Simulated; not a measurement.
## Fe2P, settings compared

Run with:

```bash
dft run input.yaml --threads 1 --pin off --max-ram 2560MiB --backend cpu --events-out ev --progress --plain --runs-dir out
```

Input:

```yaml
crystal:
  lattice:
    - [2.95175, 5.11258, 0.0]
    - [-2.95175, 5.11258, 0.0]
    - [0.0, 0.0, 3.452498]
  atoms:
    - { symbol: Fe, position: [0.256, 0.744, 0.0] }
    - { symbol: Fe, position: [0.744, 0.0, 0.0] }
    - { symbol: Fe, position: [0.0, 0.256, 0.0] }
    - { symbol: Fe, position: [0.589, 0.411, 0.5] }
    - { symbol: Fe, position: [0.411, 0.0, 0.5] }
    - { symbol: Fe, position: [0.0, 0.589, 0.5] }
    - { symbol: P, position: [0.33333, 0.33334, 0.0] }
    - { symbol: P, position: [0.66667, 0.66666, 0.0] }
    - { symbol: P, position: [0.0, 0.0, 0.5] }
  symmetry: { tolerance: 0.0003 }
kpoints:
  mp_grid: { grid: [4, 4, 5], shift: [0, 0, 0] }
magnetization:
  spin_polarized: false
scf:
  occupations: { method: fermi_dirac }
hamiltonian:
  pseudopotentials: { kind: paw }
  xc: pbe
basis:
  ecutwfc: 420
output:
  forces: true
  stress: true
  eigenvalues: true
```

Origin of the cell: a database entry, scaled a little.

The smearing width isn't typed, so it takes its default of 0.1 eV.

Output of this run (shortened):

```
SCF iter   1: F=—  HF=-29153.064582 eV  Δρ=6.58e-3  dr2=4.18e-2
SCF iter   2: F=—  HF=-29153.062528 eV  Δρ=2.44e-3  dr2=6.28e-3
SCF iter   3: F=—  HF=-29153.062327 eV  Δρ=8.01e-4  dr2=7.39e-4
SCF iter   4: F=—  HF=-29153.062309 eV  Δρ=1.67e-4  dr2=2.85e-5
SCF iter   5: F=—  HF=-29153.062369 eV  Δρ=9.34e-5  dr2=5.93e-6
SCF iter   6: F=—  HF=-29153.062368 eV  Δρ=2.89e-5  dr2=4.39e-7
SCF iter   7: F=—  HF=-29153.062368 eV  Δρ=1.39e-5  dr2=1.58e-7
SCF iter   8: F=-29153.062368 eV  HF=-29153.062368 eV  Δρ=4.82e-6  dr2=2.26e-8
SCF 1 converged in 8 iterations: F = -29153.062368 eV  dr2 = 2.26e-8
SCF converged after 8 iterations
Free energy (F): -29153.062368 eV
Harris-Foulkes:  -29153.062368 eV  (|F-HF|=1.91e-8)
Internal energy: -29152.551714 eV  (E = F + TS)
E sigma→0 (E₀):  -29152.807041 eV
Entropy (-TS):   -0.510654 eV (-56.739 meV/atom)
Fermi energy:    16.953155 eV
--- Per-component energies (eV) ---
  E_band       = -1281.493836
  E_kinetic    = 2342.202395
  E_local      = -14425.753015  (includes V_loc(G=0)·N_el)
  E_nonlocal   = 1396.601510
  E_hartree    = 6157.892940
  E_xc         = -899.768512
  E_vxc        = -1104.216380  (∫ρ·V_xc dr)
  E_paw        = -9898.673150  (= ΣΔE_a)
  E_vpaw       = -1806.112702  (= ΣTr[D̂ρ^β])
  E_aug_tail   = 0.004848  (compensation charges beyond the density's cutoff)
  E_ewald      = -13825.058730
  E_smearing   = -0.510654  (= −TS)
  Σ components = -29153.062368   (vs F -29153.062368, Δ=0.00e0)
--- Forces (eV/Å), atoms counted from 1 ---
  atom   1  Fe     0.069877    -0.000000     0.000000
  atom   2  Fe    -0.034939    -0.060516     0.000000
  atom   3  Fe    -0.034939     0.060516    -0.000000
  atom   4  Fe     0.764538    -0.000000    -0.000000
  atom   5  Fe    -0.382269    -0.662109     0.000000
  atom   6  Fe    -0.382269     0.662109     0.000000
  atom   7  P      0.000000    -0.000000    -0.000000
  atom   8  P      0.000000     0.000000    -0.000000
  atom   9  P     -0.000000    -0.000000     0.000000
  max |Σ_I F_I| component: 2.68e-16 eV/Å
--- Stress (GPa, compression-positive) ---
      -21.019982       0.000000       0.000000
        0.000000     -21.019982      -0.000000
        0.000000      -0.000000      -9.043954
  P = ⅓ Tr σ = -17.0280 GPa (-170.280 kbar)
```

The same input was run again with these changes:

1. `basis.ecutwfc` 420 → "33.1 Ry"
2. `kpoints.mp_grid.grid` [4, 4, 5] → [2, 2, 2]
3. `scf.convergence.dr2_threshold` default → 1.0e-08; `hamiltonian.xc` pbe → r2scan; `scf.mixing.algorithm` default → broyden; `scf.mixing.beta` default → 0.7
4. `total_charge` default → 0.5; `scf.max_iter` default → 60

| run | end | SCF iterations | P (GPa) | max force component (eV/Å) | moment (μB) | ΔE(σ→0) (meV/atom) |
| --- | --- | --- | --- | --- | --- | --- |
| base | converged | 8 | -17.03 | 0.765 | – | 0 |
| 1 | converged | 8 | -17.03 | 0.764 | – | -0.45 |
| 2 | converged | 8 | -17.20 | 0.673 | – | 9.04 |
| 3 | converged | 12 | -23.14 | 0.912 | – | – |
| 4 | converged | 9 | – | 0.722 | – | – |

Energies are compared only where functional, datasets, charge and starting cell are the same.

Not properties of the system: run 2 (too coarse or loose: `kpoints.mp_grid.grid` = [2, 2, 2]), run 4 (a charge that the system can't hold).

Caveats of the base run: no spin polarisation, so a magnetic state may lie lower; the k mesh is coarse if the cell is a metal.

Run 3: the cutoff lies below the datasets' advice.
Run 4: charged cell with a uniform background, whose pressure depends on convention.

The base run took 6.9 s on 1 thread of Intel(R) Xeon(R) Platinum 8375C CPU @ 2.90GHz (Ice Lake), with other jobs on the host, peak memory 0.42 GiB, from the program's own first density.
